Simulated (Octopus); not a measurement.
Input of an Octopus 16.4 run:

File inp:

```
CalculationMode = gs
UnitsOutput = eV_Angstrom
PeriodicDimensions = 3
ExperimentalFeatures = yes
PseudopotentialSet = pseudodojo_pbe
%LatticeParameters
 1*angstrom | 1*angstrom | 1*angstrom
%
%LatticeVectors
 3.536 | 0 | 0
 -1.768 | 3.0622658278 | 0
 0 | 0 | 6.004
%
%ReducedCoordinates
 "Se" | 0.6666666667 | 0.3333333333 | 0.7448
 "Se" | 0.3333333333 | 0.6666666667 | 0.2552
 "Ti" | 0 | 0 | 0
%
%Spacing
 0.12193103*angstrom | 0.12193103*angstrom | 0.12253061*angstrom
%
DerivativesOrder = 8
%KPointsGrid
 9 | 9 | 5
%
KPointsUseSymmetries = yes
XCFunctional = gga_x_pbe + gga_c_pbe
SmearingFunction = fermi_dirac
Smearing = 0.05*eV
ExtraStates = 9
Eigensolver = chebyshev_filter
ConvRelDens = 3e-7
MaximumIter = 120
```

Potentials or basis: pseudodojo_pbe (PseudoDojo 0.5, PBE).

Command:

```sh
$ OMP_NUM_THREADS=1 octopus > out.log
```

(1) Predict the largest force.

(2) Estimate the band gap on the k mesh.

## Answers

(1) 0.076 eV/Å.

(2) none (metal or under the smearing width).

The PBE single point behind this (3 atoms in its input) took 20 min of wall time on one thread of Arm Neoverse V2. The host was shared with other jobs, which can slow a run.
